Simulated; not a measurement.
# ZrO2 (Cubic zirconia): lattice vibrations and screening, part 2 of 2

Aim: for ZrO2 (Cubic zirconia), relax the cell, tighten the relaxation for response calculations, compute its response and get the zone-centre modes.

DFT PBE, scalar-relativistic, plane waves, PAW. Earlier steps stand in the parts before.

**4. Relaxing to 0.001 eV/Å**

The COD entry's cell or inner coordinates are ideal or old and differ from later refinements, so a difference from it is no clean test against experiment.

Response functions are second derivatives at a minimum, so forces and stress are first brought close to zero on the mesh and occupations that the response runs use.

File input.yaml:

```yaml
crystal:
  lattice:
    - [0.0, 2.5578818757, 2.5578818757]
    - [2.5578818757, 0.0, 2.5578818757]
    - [2.5578818757, 2.5578818757, 0.0]
  atoms:
    - { symbol: Zr, position: [0.0, 0.0, 0.0] }
    - { symbol: O, position: [0.25, 0.25, 0.25] }
    - { symbol: O, position: [0.75, 0.75, 0.75] }
basis:
  ecutwfc: 420
kpoints:
  mp_grid: { grid: [4, 4, 4] }
hamiltonian:
  xc: pbe
scf:
  occupations: { method: fixed }
output:
  forces: true
  stress: true
  eigenvalues: true
relax:
  adjacent_minimum: "off"
  f_tol: 0.001
  max_steps: 60
  cell: { stress_tol: 0.01 }
```

On the command line:

```
$ dft run input.yaml --threads 1 --pin off --max-ram 2560MiB --backend cpu --events-out ev --progress --plain --runs-dir out
```

Log, shortened:

```text
Warning: RAYON_NUM_THREADS=1 ignored (pool sized by the plan → 1); use --threads N
[...]
Pseudopotentials: kind: paw
Pseudopotential: Zr, paw, valence charge 12, recommended cutoff 420 eV (normal), Zr.paw
Pseudopotential: O, paw, valence charge 6, recommended cutoff 420 eV (normal), O.paw
Functional definition: PBE
[...]
Crystal: 3 atoms, lattice volume = 33.471 Å³
Basis set: ecut = 420 eV, 645 PW (Γ), exchange–correlation on 50×50×50 points (8 copies of the dense FFT grid, shifted against one another)
Bands: 16, of which v1, the nominal top of the filled ones, is band 12 counted from 1 (11 counted from 0)
Symmetry: 48 space group operations
Space group: Fm-3m (ITA 225), of the structure as read, at distance tolerance 3.2e-5 Å
k-points: 8 of 64
[...]
SCF iter   1: F=—  HF=-5323.819561 eV  |F-HF|=—  |Δ(HF+E_count)|=         —  Δρ=2.17e-3  dr2=1.10e-3  ethr=1.77e-3  ⟨swp⟩=4.0  Hψ=558  notcnv=0  defer=16
[...]
--- Stress (GPa, compression-positive) ---
        0.005718      -0.000000      -0.000000
        0.000000       0.005718       0.000000
       -0.000000       0.000000       0.005718
  P = ⅓ Tr σ = 0.0057 GPa (0.057 kbar)
--- Band table (eV; the first three rows and the last of 8) ---
  k-point 0: bands = ["-36.2464", "-14.0634", "-14.0634", "-14.0634", "-6.2179", "-3.7130", "6.7635", "6.7635", "6.7635", "11.3798", "11.3798", "11.3798", "15.2246", "15.2246", "18.3748", "21.0887"]
[...]
--- Relaxed structure (1 steps of the walk, 1 accepted, 1 SCFs on fresh bases) ---
  F+E_penalty+E_count = -5323.81914663 eV   max|allowed force component| = 3.469e-18 eV/Å   (the final SCF, on the basis selected at the relaxed cell)
  cell:  # Å, volume = 33.4712 Å³
    - [0.0, 2.5578818757, 2.5578818757]
    - [2.5578818757, 0.0, 2.5578818757]
    - [2.5578818757, 2.5578818757, 0.0]
  atoms:
    - { symbol: Zr, position: [0.0, 0.0, 0.0] }
    - { symbol: O, position: [0.24999999999999997, 0.24999999999999997, 0.24999999999999997] }
    - { symbol: O, position: [0.75, 0.75, 0.75] }
```

It took 0.82 s on 1 thread of Intel Xeon 6975P-C (Granite Rapids), shared host; peak memory 0.31 GiB.

The steps of the relaxation:

```csv
step,E - E(step 1) (eV/cell),largest force component (eV/Å),pressure (GPa),volume (Å³)
1,0.0000,0.0000,0.01,33.47
2,0.0000,0.0000,0.01,33.47
```

Step 1 is the start. Step 2 repeats the geometry before it on a plane-wave basis chosen anew for that cell, so its energy need not be comparable with the rows above.

Lengths and angles in the start's conventional setting:

|  | before | after | change |
| --- | --- | --- | --- |
| a (Å) | 5.116 | 5.116 | 0.0 % |
| b (Å) | 5.116 | 5.116 | 0.0 % |
| c (Å) | 5.116 | 5.116 | 0.0 % |
| volume (Å³/atom) | 11.16 | 11.16 | 0.0 % |
| shortest distance (Å) | 2.215 | 2.215 | 0.0 % |
| space group (0.01 Å) | Fm-3m | Fm-3m | same |

The run keeps the 48 symmetry operations of the start, so it could not have lowered the symmetry.

**5. Linear response at Γ**

Edit input.yaml of step 4 so:

```diff
@@ -18,9 +18,7 @@
 output:
-  forces: true
-  stress: true
   eigenvalues: true
-relax:
-  adjacent_minimum: "off"
-  f_tol: 0.001
-  max_steps: 60
-  cell: { stress_tol: 0.01 }
+phonons:
+  method: dfpt
+  dielectric: true
+  rigid_motions: translations
+  eigenvectors: true
```

On the command line:

```
$ dft run input.yaml --threads 1 --pin off --max-ram 2560MiB --backend cpu --events-out ev --progress --plain --runs-dir out
```

Log:

```text
Warning: RAYON_NUM_THREADS=1 ignored (pool sized by the plan → 1); use --threads N
[... 9 set-up lines as earlier in the session ...]
Crystal: 3 atoms, lattice volume = 33.471 Å³
Basis set: ecut = 420 eV, 645 PW (Γ), exchange–correlation on 50×50×50 points (8 copies of the dense FFT grid, shifted against one another)
Bands: 16, of which v1, the nominal top of the filled ones, is band 12 counted from 1 (11 counted from 0)
[... 1 set-up line as earlier in the session ...]
k-points: 18 of 64 (irreducible under 4 space group operations, time reversal used)
[... 8 set-up lines as earlier in the session ...]
SCF iter   1: F=—  HF=-5323.819906 eV  |F-HF|=—  |Δ(HF+E_count)|=         —  Δρ=2.18e-3  dr2=1.11e-3  ethr=1.77e-3  ⟨swp⟩=4.0  Hψ=1254  notcnv=0  defer=36
preconditioner: auto → none  [insulator: Δε(μ)=3.350 eV  Ē_g=17.170 eV  n_scr=14 (ndim 8)  ℏωp=30.1 eV  f_vac=0.025  ε∞_Penn≈4.1]
SCF iter   2: F=—  HF=-5323.819224 eV  |F-HF|=—  |Δ(HF+E_count)|=   6.81e-4  Δρ=1.51e-3  dr2=6.12e-4  ethr=4.63e-6  ⟨swp⟩=2.0  Hψ=682  notcnv=0  defer=36
SCF iter   3: F=—  HF=-5323.819098 eV  |F-HF|=—  |Δ(HF+E_count)|=   1.27e-4  Δρ=5.63e-4  dr2=1.89e-5  ethr=2.55e-6  ⟨swp⟩=2.0  Hψ=435  notcnv=0  defer=36
SCF iter   4: F=—  HF=-5323.819140 eV  |F-HF|=—  |Δ(HF+E_count)|=   4.23e-5  Δρ=1.52e-4  dr2=1.45e-6  ethr=7.88e-8  ⟨swp⟩=2.0  Hψ=449  notcnv=0  defer=6
SCF iter   5: F=—  HF=-5323.819147 eV  |F-HF|=—  |Δ(HF+E_count)|=   6.41e-6  Δρ=1.33e-5  dr2=1.33e-8  ethr=6.04e-9  ⟨swp⟩=2.0  Hψ=504  notcnv=0  defer=1
SCF iter   6: F=—  HF=-5323.819147 eV  |F-HF|=—  |Δ(HF+E_count)|=   4.92e-8  Δρ=1.67e-6  dr2=4.94e-10  ethr=5.53e-11  ⟨swp⟩=2.0  Hψ=483  notcnv=0  defer=1
SCF iter   7: F=-5323.819147 eV  HF=-5323.819147 eV  |F-HF|=1.27e-11  |Δ(HF+E_count)|=  1.15e-10  Δρ=4.00e-7  dr2=2.03e-11  ethr=1.00e-12  ⟨swp⟩=7.5  Hψ=1591  notcnv=0
SCF 1 converged in 7 iterations: F = -5323.819147 eV  dr2 = 2.03e-11
NSCF: frozen V_eff on 1 k-points
DFPT response loops at Γ: preconditioner auto → none (the input reference at scf.mixing.eps_inf says where Resta's filter doesn't serve); β = 0.50; Broyden in place of MSR1
── the response to a field inside a basis, on 6×6×6 k-points: an SCF that follows is theirs, and a resumed run solves both again ──
Bands: 13, of which v1, the nominal top of the filled ones, is band 12 counted from 1 (11 counted from 0)
k-points: 28 of 216 (irreducible under 12 space group operations)
[... 2 set-up lines as earlier in the session ...]
Eigensolver: Dense (28 Hₖ)
SCF iter   1: F=—  HF=-5323.822747 eV  |F-HF|=—  |Δ(HF+E_count)|=         —  Δρ=6.29e-4  dr2=2.01e-5  ethr=1.00e-1
preconditioner: auto → none  [insulator: Δε(μ)=3.616 eV  Ē_g=15.607 eV  n_scr=14 (ndim 8)  ℏωp=30.1 eV  f_vac=0.025  ε∞_Penn≈4.7]
SCF iter   2: F=—  HF=-5323.822758 eV  |F-HF|=—  |Δ(HF+E_count)|=   1.10e-5  Δρ=2.95e-4  dr2=9.59e-6  ethr=8.37e-8
SCF iter   3: F=—  HF=-5323.822762 eV  |F-HF|=—  |Δ(HF+E_count)|=   3.83e-6  Δρ=1.72e-4  dr2=3.95e-6  ethr=4.00e-8
SCF iter   4: F=-5323.822762 eV  HF=-5323.822762 eV  |F-HF|=2.16e-8  |Δ(HF+E_count)|=   1.99e-7  Δρ=1.83e-5  dr2=3.09e-8  ethr=1.65e-8
SCF 1 converged in 4 iterations: F = -5323.822762 eV  dr2 = 3.09e-8
DFPT response loops at Γ: mixed as the last ones told, above
WARN: field response: ε∞ stands inside a basis, on 6×6×6 points; the force constants stand on the 4×4×4 k-mesh, whose period is 12.50 times the interband length at k = (0.0000, -0.5000, -0.5000), direct gap 3.747 eV, under 14: take them and everything formed from them as unconverged, and compare with a denser kpoints.mp_grid
SCF converged after 7 iterations
Free energy (F): -5323.819147 eV
Harris-Foulkes:  -5323.819147 eV  (|F-HF|=1.27e-11)
Internal energy: -5323.819147 eV  (E = F + TS)
E sigma→0 (E₀):  -5323.819147 eV
Fermi energy:    11.907495 eV
--- Per-component energies (eV) ---
  E_band       = -66.637240
  E_kinetic    = 686.611935
  E_local      = -1151.645257  (includes V_loc(G=0)·N_el)
  E_nonlocal   = 171.088029
  E_hartree    = 379.843900
  E_xc         = -311.773840
  E_vxc        = -382.585840  (∫ρ·V_xc dr)
  E_paw        = -3268.709021  (= ΣΔE_a)
  E_vpaw       = -149.798801  (= ΣTr[D̂ρ^β])
  E_aug_tail   = 0.004985  (compensation charges beyond the density's cutoff)
  E_ewald      = -1829.239878
  E_smearing   = -0.000000  (= −TS)
  E_closure    = 0.000000  (closes the sum)
  Σ components = -5323.819147   (vs F -5323.819147, Δ=0.00e0)
--- Band table (eV; the first three rows and the last of 18) ---
  k-point 0: bands = ["-36.2464", "-14.0634", "-14.0634", "-14.0634", "-6.2179", "-3.7130", "6.7635", "6.7635", "6.7635", "11.3798", "11.3798", "11.3798", "15.2246", "15.2246", "18.3748", "21.0887"]
  k-point 1: bands = ["-36.2249", "-14.4010", "-14.0964", "-14.0964", "-5.5581", "-4.1385", "7.2739", "7.2739", "8.1331", "10.2841", "10.6257", "10.6257", "15.8965", "15.8965", "18.6225", "20.4564"]
  k-point 2: bands = ["-36.2032", "-14.7017", "-14.1291", "-14.1291", "-5.2680", "-4.0905", "7.7649", "7.7649", "9.4084", "9.4476", "10.2790", "10.2790", "15.8432", "15.8432", "17.8515", "20.2091"]
  k-point 17: bands = ["-36.1888", "-14.5002", "-14.5002", "-14.2304", "-4.5207", "-4.5207", "7.2307", "7.3101", "9.5564", "9.5564", "10.5488", "11.7103", "16.2839", "16.4122", "18.0645", "18.0645"]
--- Phonons (Γ-DFPT): 2 representative perturbations + reference, on 18 of 64 k-points (Σ response iterations 6) ---
  k mesh reduced under 4 symmetry operations, with k and −k counted as one. Each operation leaves every solved perturbation unchanged. A smaller set is not considered because the run solves the response to a homogeneous field
  ASR residual: 2.195e-4 → 0.000e0 eV/Å²; symmetrization residual: 1.899e-7 eV/Å²
  ASR residual per site (eV/Å²): 1.84e-4 2.20e-4 2.20e-4
  Γ frequencies (cm⁻¹): 0.00 0.00 0.00 218.78 218.78 218.78 548.72 548.72 548.72
  ε∞ (high-frequency dielectric tensor):
        5.815726    -0.000000     0.000000
       -0.000000     5.815726     0.000000
        0.000000     0.000000     5.815726
  ε⁰ (static dielectric tensor: ions relaxed, cell fixed):
       48.622146    -0.000000     0.000000
       -0.000000    48.622146     0.000000
        0.000000     0.000000    48.622146
  ε⁰ − ε∞ (ionic part):
       42.806419    -0.000000     0.000000
       -0.000000    42.806419     0.000000
        0.000000     0.000000    42.806419
  softest optical mode at Γ: 218.78 cm⁻¹; the repairs (sum rule, projections) moved no ω² at Γ by more than (1.94 cm⁻¹)²
  Born effective charges Z* (e; rows j = field, columns β = displacement):
    site 0:
         5.74589    0.00000    0.00000
        -0.00000    5.74589    0.00000
        -0.00000    0.00000    5.74589
    site 1:
        -2.87294   -0.00000   -0.00000
         0.00000   -2.87294   -0.00000
         0.00000   -0.00000   -2.87294
    site 2:
        -2.87294   -0.00000   -0.00000
         0.00000   -2.87294   -0.00000
         0.00000   -0.00000   -2.87294
  Z* charge neutrality: 1.583e-3 e pre-enforcement
  solved inside a basis spanned on kpoints, on 6×6×6 k-points, its susceptibility summed on 8×8×8: ε∞ is read to err by 1.7e-2, Z* by 2.2e-2 e (field_mesh: kpoints solves on kpoints); Z* is corrected for what the basis lacks
  optical modes at Γ without the LO–TO term, one row a degenerate level:
      ω (cm⁻¹)  modes    IR ((D/Å)²/amu)
        218.78      3            96.4621
        548.72      3             0.0000
  optical modes at Γ + LO–TO along q̂ = [1.0000, 0.0000, 0.0000]:
      ω (cm⁻¹)  modes    IR ((D/Å)²/amu)
        218.78      2            64.3081
        548.72      3             0.0000
        632.59      1            32.1540
  optical modes at Γ + LO–TO along q̂ = [0.0000, 1.0000, 0.0000]:
      ω (cm⁻¹)  modes    IR ((D/Å)²/amu)
        218.78      2            64.3081
        548.72      3             0.0000
        632.59      1            32.1540
  optical modes at Γ + LO–TO along q̂ = [0.0000, 0.0000, 1.0000]:
      ω (cm⁻¹)  modes    IR ((D/Å)²/amu)
        218.78      2            64.3081
        548.72      3             0.0000
        632.59      1            32.1540
```

Wall time 10 s (1 thread of Intel Xeon 6975P-C (Granite Rapids), shared host); peak memory 0.45 GiB.

The optical modes at Γ, the three translations left out and without the macroscopic field of LO modes (i: imaginary):

```
cm⁻¹    THz  modes  IR intensity ((D/Å)²/amu)
 219   6.56      3                      96.46
 549  16.45      3                       0.00
```

Displacements in the lowest optical mode (219 cm⁻¹), eigenvector over the root of the mass, scaled so that the longest move is 1. It is one member of a degenerate level, so its direction within the level is arbitrary.

```
atom     x      y     z
 Zr1  0.00  -0.35  0.00
  O2  0.00   1.00  0.01
  O3  0.00   1.00  0.01
```

Displacements in the highest mode (549 cm⁻¹), eigenvector over the root of the mass, scaled so that the longest move is 1. It is one member of a degenerate level, so its direction within the level is arbitrary.

```
atom      x      y      z
 Zr1   0.00   0.00   0.00
  O2  -0.13  -0.31  -0.94
  O3   0.13   0.31   0.94
```

Born effective charges (e), diagonal parts, one row a distinct site:

```
atom   Z*xx   Z*yy   Z*zz   mean
 Zr1   5.75   5.75   5.75   5.75
  O2  -2.87  -2.87  -2.87  -2.87
```

Each polar mode adds Δε = (4.92064×10⁷/V)·S/ν² along x (S its oscillator strength in e²/amu, ν in cm⁻¹, V = 33.47 Å³):

```
ν (cm⁻¹)    S_xx     Δε
   218.8  1.3937  42.81
```

The sum is 42.81; with ε∞,xx = 5.82 that makes 48.62, and the run's static tensor has 48.62.

For a wave vector along x the longitudinal modes lie at 633 cm⁻¹. The Lyddane–Sachs–Teller product Π(ν_LO/ν_TO)² = 8.36 matches ε0/ε∞ = 8.36.

**6. Results**

This closing draws on all 2 parts. Changes of volume or cell count from the first structure of part 1.

| quantity | value |
| --- | --- |
| relaxed cell (conventional) | a = 5.116 Å, b = 5.116 Å, c = 5.116 Å, α = 90.00°, β = 90.00°, γ = 90.00° |
| space group (0.01 Å) | Fm-3m (No. 225) |
| volume | 11.16 Å³/atom |
| formation energy (elements from runs with the same settings, not shown) | -3.35 eV/atom |
| optical modes at Γ (without the LO field) | 219 to 549 cm⁻¹ |
| ε∞, principal values | 5.82 |
| ε0 with the ions free | 48.6 |
| mean Born charges | Zr +5.75, O -2.87 e |
| LO modes for q along x | 633 cm⁻¹ |

**Reading.** The cell grew by 2.7 % in volume on relaxing. PBE usually gives cells somewhat too large. No zone-centre mode is imaginary. That tests stability at Γ alone. Of the static screening, 88 % comes from the ions' motion. The log warns that the force constants on this k mesh, and the frequencies and static response formed from them, are not converged.
